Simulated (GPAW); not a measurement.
A run of GPAW 26.7.0 is set up as follows.

run.py

```python
from ase.calculators.mixing import SumCalculator
from ase.filters import FrechetCellFilter
from ase.io import read, write
from ase.optimize import FIRE
from dftd3.ase import DFTD3
from gpaw import GPAW, PW

atoms = read('BaTiO3.cif')

calc = GPAW(mode=PW(800),
            xc='RPBE',
            kpts={'size': (4, 4, 4), 'gamma': True},
            occupations={'name': 'fermi-dirac', 'width': 0.05},
            nbands=36,
            convergence={'density': 1e-05, 'energy': 1e-05},
            maxiter=150,
            txt='gpaw.txt')
atoms.calc = SumCalculator([calc, DFTD3(method='rpbe', damping='d3zero')])
opt = FIRE(FrechetCellFilter(atoms), trajectory='relax.traj', logfile='-')
done = opt.run(fmax=0.02, steps=40)
calc.write('gs.gpw')
write('result.traj', atoms)
print('Converged:', done)
print('Cell:', atoms.cell.cellpar().round(4))
print('Volume:', round(atoms.get_volume(), 4))
print(atoms.get_scaled_positions().round(5))
```

File BaTiO3.cif:

```cif
data_BaTiO3
_cell_length_a 3.99980000
_cell_length_b 3.99980000
_cell_length_c 4.01800000
_cell_angle_alpha 90.00000000
_cell_angle_beta 90.00000000
_cell_angle_gamma 90.00000000
_space_group_name_H-M_alt 'P1'
_space_group_name_Hall 'P 1'
_space_group_IT_number 1
loop_
_space_group_symop_operation_xyz
'x,y,z'
loop_
_atom_site_label
_atom_site_type_symbol
_atom_site_symmetry_multiplicity
_atom_site_Wyckoff_symbol
_atom_site_fract_x
_atom_site_fract_y
_atom_site_fract_z
_atom_site_occupancy
Ba1 Ba 1 a 0.0000000000 0.0000000000 0.0000000000 1
Ti1 Ti 1 a 0.5000000000 0.5000000000 0.4900000000 1
O1 O 1 a 0.0000000000 0.5000000000 0.5170000000 1
O2 O 1 a 0.5000000000 0.0000000000 0.5170000000 1
O3 O 1 a 0.5000000000 0.5000000000 0.0190000000 1
```

Potentials or basis: the program's PAW data sets (release 1.2.1) made for this functional, pw.

The run is started by

```sh
$ OMP_NUM_THREADS=1 python run.py
```

Task: Predict the dispersion energy per atom.

Result: -0.236 eV.

Task: Predict the space group after relaxing (to 0.05 Å).

Result: P4mm (No. 99).

Task: Predict the relaxed volume.

Result: 13.59 Å³/atom.

Task: What does it give for the relaxed cell?

Result: a = 4.001 Å, b = 4.001 Å, c = 4.243 Å, α = 90.00°, β = 90.00°, γ = 90.00°.

Final structure:
```
Ba Ti O
1.0
     4.00125    0.00000    0.00000
     0.00000    4.00125    0.00000
     0.00000    0.00000    4.24292
Ba Ti O
1 1 3
Direct
  0.00000 0.00000 0.98830
  0.50000 0.50000 0.47037
  0.00000 0.50000 0.52126
  0.50000 0.00000 0.52126
  0.50000 0.50000 0.04207
```

Caveat: the k mesh is coarse; the real-space grid changes only in steps as the cell moves. Zero-point motion and thermal expansion aren't in these numbers.

The RPBE+D3 cell relaxation behind this (5 atoms in its input) took 17 min of wall time on one thread of Arm Neoverse V1. The host was shared with other jobs.
